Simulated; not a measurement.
# Convergence of Na3N with the k-point mesh

All numbers below come from DFT PBEsol, scalar-relativistic, plane waves, PAW.

```xyz
4
Lattice="4.8048 0.0693 0.0145 0.0693 4.7451 0.0103 0.0145 0.0103 4.6839" Properties=species:S:1:pos:R:3 pbc="T T T"
Na    2.4388   -0.0742   -0.1603
Na   -0.2001    2.3972   -0.1098
Na    0.1982    0.0229    2.3441
N    -0.0748   -0.0448    0.0555
```

The plane-wave cutoff is 420 eV and the occupation rule is Gaussian smearing, 0.1 eV. The spin treatment is unpolarised.

The atoms stay fixed while the k-point mesh is varied. ΔE is the energy extrapolated to zero smearing, less that of the reference run (6×6×6). The cell was strained and its atoms displaced at random, so that forces don't vanish. The meshes are Γ-centred. Pressure is positive in compression.

```json
{"mesh": "1×1×1", "ΔE (meV/atom)": "429", "P (GPa)": "1.91", "largest change of a force component (eV/Å)": "0.301", "irreducible points": "1"}
{"mesh": "2×2×2", "ΔE (meV/atom)": "59.5", "P (GPa)": "-0.33", "largest change of a force component (eV/Å)": "0.010", "irreducible points": "8"}
{"mesh": "4×4×4", "ΔE (meV/atom)": "?", "P (GPa)": "?", "largest change of a force component (eV/Å)": "?", "irreducible points": "?"}
{"mesh": "6×6×6", "ΔE (meV/atom)": "0.00", "P (GPa)": "-0.59", "largest change of a force component (eV/Å)": "0.000", "irreducible points": "112"}
```

**Question.** Fill in the withheld rows.

**Answer.** The withheld rows:

```json
{"mesh": "4×4×4", "ΔE (meV/atom)": "1.91", "P (GPa)": "-0.58", "largest change of a force component (eV/Å)": "0.000", "irreducible points": "36"}
```

Time and hardware: 4 timed runs behind this (PBEsol single point; inputs of 4 atoms) needed 0.48 to 4.4 s of wall time each, on 2 threads (processor not recorded). The program was a development build.
